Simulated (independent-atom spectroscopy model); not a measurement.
**Electron backscattering and penetration of Li₂WO₄**

Material: Li₂WO₄, density 5.997 g/cm³ (from a cell in the Crystallography Open Database). Monte Carlo simulation with 6000 electron tracks, free-atom Dirac elastic cross sections and the Joy-Luo stopping power; no straggling, secondaries or channelling.

Beam tilt 0° from the normal.

```
beam (keV)  backscatter coefficient  mean exit energy / beam energy  depth holding 99 % of tracks (nm)  median deposition depth (nm)  radius holding 90 % of exits (nm)
        15                     0.35                            0.72                                990                           310                                520
        25                     0.37                            0.72                               2300                           670                               1200
        50                     0.39                            0.74                               7000                          2100                               3800
```

Run: 1.8 s of CPU time on 1 thread of Intel(R) Xeon(R) Processor @ 2.60GHz (shared host), peak memory 0.87 GiB.
